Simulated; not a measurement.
## KCl: equation of state with PBEsol

The system is KCl.

```
K Cl
1.0
     3.83920    0.00000    0.00000
     0.00000    3.83920    0.00000
     0.00000    0.00000    3.83920
K Cl
1 1
Direct
  0.00000 0.00000 0.00000
  0.50000 0.50000 0.50000
```

Measurements of this composition are mostly on another form, of space group No. 225.

| Quantity | Value |
| --- | --- |
| Program | unnamed code |
| Task | equation of state |
| Functional | PBEsol |
| Potentials or basis | built-in PAW |
| Cutoff | 420 eV |
| Density cutoff | 1680 eV |
| k mesh | 7 × 7 × 7 |
| Occupations | fermi-dirac, width 0.05 eV |
| Spin | no spin polarisation |

```
Equilibrium volume : 26.11 Å³/atom (rough: see the caveat)
Bulk modulus       : 22 GPa (rough)
```

Energy against volume, from the lowest point:
| volume (Å³/atom) | energy (meV/atom) |
| --- | --- |
| 26.596 | 0.00 |
| 27.162 | 2.08 |
| 27.728 | 5.48 |
| 28.294 | 10.04 |
| 28.860 | 15.62 |
| 29.426 | 22.10 |
| 29.991 | 29.36 |

All runs of the series together: 5.2 s on 2 threads of Arm Neoverse V1 (shared host).

Caveat: the minimum lies near or beyond the end of the volumes run.
